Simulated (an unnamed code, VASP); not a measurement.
# One calculation of NiH2O2, two programs

INCAR

```
  ALGO = Normal
  EDIFF = 1E-7
  ENCUT = 520
  GGA = PS
  ISIF = 2
  ISMEAR = -1
  ISPIN = 2
  KPAR = 2
  LASPH = True
  LCHARG = True
  LMAXMIX = 4
  LORBIT = 11
  LREAL = False
  LVHAR = True
  LWAVE = False
  MAGMOM = 1 0 0 0 0
  NBANDS = 24
  NELM = 150
  PREC = Accurate
  SIGMA = 0.05
```

KPOINTS

```
k-points
0
Gamma
  10 10 6
```

The input POSCAR:

```
NiH2O2
1.0
    3.1268000000      0.0000000000      0.0000000000
   -1.5634000000      2.7078882326      0.0000000000
    0.0000000000      0.0000000000      4.6060000000
Ni O H
1 2 2
Direct
    0.0000000000      0.0000000000      0.0000000000
    0.6666666667      0.3333333333      0.7847000000
    0.3333333333      0.6666666667      0.2153000000
    0.6666666667      0.3333333333      0.5463000000
    0.3333333333      0.6666666667      0.4537000000
```

Contents of input.yaml:

```yaml
crystal:
  lattice:
    - [3.1268, 0.0, 0.0]
    - [-1.5634, 2.7078882326, 0.0]
    - [0.0, 0.0, 4.606]
  atoms:
    - { symbol: Ni, position: [0.0, 0.0, 0.0], spin: 1.0 }
    - { symbol: O, position: [0.6666666667, 0.3333333333, 0.7847] }
    - { symbol: O, position: [0.3333333333, 0.6666666667, 0.2153] }
    - { symbol: H, position: [0.6666666667, 0.3333333333, 0.5463] }
    - { symbol: H, position: [0.3333333333, 0.6666666667, 0.4537] }
hamiltonian:
  xc: pbesol
  pseudopotentials: { kind: paw }
magnetization:
  spin_polarized: true
kpoints:
  mp_grid: { grid: [10, 10, 6] }
scf:
  occupations: { method: fermi_dirac, width: 0.05 }
output:
  forces: true
  stress: true
  eigenvalues: true
  write_density: true
  write_potential: true
  elf: true
  volumetric_format: npy
```

Alike in both runs: task single point; functional PBEsol; k mesh 10 × 10 × 6; occupations fermi-dirac, width 0.05 eV; collinear spin, ferromagnetic start.

|  | VASP | unnamed code |
| --- | --- | --- |
| version | VASP 6.6.1 | unnamed code |
| potentials or method | VASP PAW PBE potentials, release 64 (Ni, O, H) | unnamed-code PAW |
| plane-wave cutoff (eV) | 520 | 420 |
| valence electrons in the cell | 24 | 32 |

The unnamed code gave:

```
gap on the k mesh at the Fermi level (eV)                     : 0.75
least direct gap on the mesh (eV)                             : 1.15
pressure (GPa)                                                : -13.0
largest component of the traceless stress (GPa)               : 21.75
rms of the force components (eV/Å)                            : 1.751
net moment per atom (μB)                                      : 0.40
size of the moment on the site where the two differ most (μB) : 0.10
```

Problem. Which values does VASP return?

Solution. gap on the k mesh at the Fermi level (eV): 0.71; least direct gap on the mesh (eV): 1.11; pressure (GPa): -13.0; largest component of the traceless stress (GPa): 21.16; rms of the force components (eV/Å): 1.711; net moment per atom (μB): 0.40; size of the moment on the site where the two differ most (μB): 0.17.

Site moments also hang on the region over which each program counts them. Atom by atom the forces differ by 0.041 eV/Å (rms over components). With one functional, cell and mesh, what is left measures potentials, basis and numerics. The two sets of potentials don't hold the same shells in valence.

Caveats: a cell with one magnetic atom can't hold antiferromagnetic order, which such compounds often take; the PAW data sets were made with another functional, which shifts forces and pressure a little (VASP); the pressure holds a Pulay correction of +0.8 GPa for the finite cutoff (unnamed code); the PAW data sets come from PBE, with cores solved anew for the run's functional, which leaves a small shift of forces and pressure (unnamed code); forces of over 1 eV/Å show positions far from the minimum, so gaps and moduli don't describe the material at rest (unnamed code). A k mesh can miss the band edges. PBEsol gaps usually lie below the measured ones, often by a third to a half.

Run times:

- unnamed code: 12 s of wall time on 1 thread of an Intel Xeon at 2.3 GHz, started by `dft run input.yaml --threads 1 --pin off --max-ram 3584MiB --backend cpu --events-out ev --progress --plain --runs-dir out`.

Each time is that of a single run on a host shared with other jobs, which can slow it. A time includes anything else that the run computed. The unnamed code was a development build. These times show the scale of the cost.
